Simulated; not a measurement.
# Structure relaxation of GeI₂

Level of theory: DFT PBE, scalar-relativistic, plane waves, PAW. Cutoff 420 eV, Γ-centred k mesh, Gaussian smearing, no spin polarisation in the final step.

A relaxed cell is given with its space group left out.

```xyz
3
Lattice="2.1518 1.2423 7.7334 -2.1518 1.2423 7.7334 0.0000 -2.4847 7.7334" Properties=species:S:1:pos:R:3 pbc="T T T"
Ge    0.0000    0.0000    0.0000
I     0.0000    0.0000    5.9907
I     0.0000    0.0000   17.2094
```

The zero of energy is the elements' standard structures at the same level; no fitted shifts are applied.

Question: What space group does it have?

Answer: R-3m (No. 166). Conventional cell: a = 4.304 Å, c = 23.200 Å. Ge has 6 I at 3.03 Å; I has 3 Ge at 3.03 Å.

Question: What is its formation energy per atom?

Answer: -0.349 eV/atom.

Question: Is it a metal?

Answer: No, the gap on the 6×6×2 mesh is 2.04 eV.

The final run used a 6×6×2 mesh on its 9-atom cell and 0.02 eV smearing. Weakly bound directions are ill-defined at this level, which has no dispersion term. Spin–orbit coupling is left out.

Cost: 3 runs of about 4.1 core-minutes in all, on Intel Xeon 6975P-C (Granite Rapids) (shared hosts).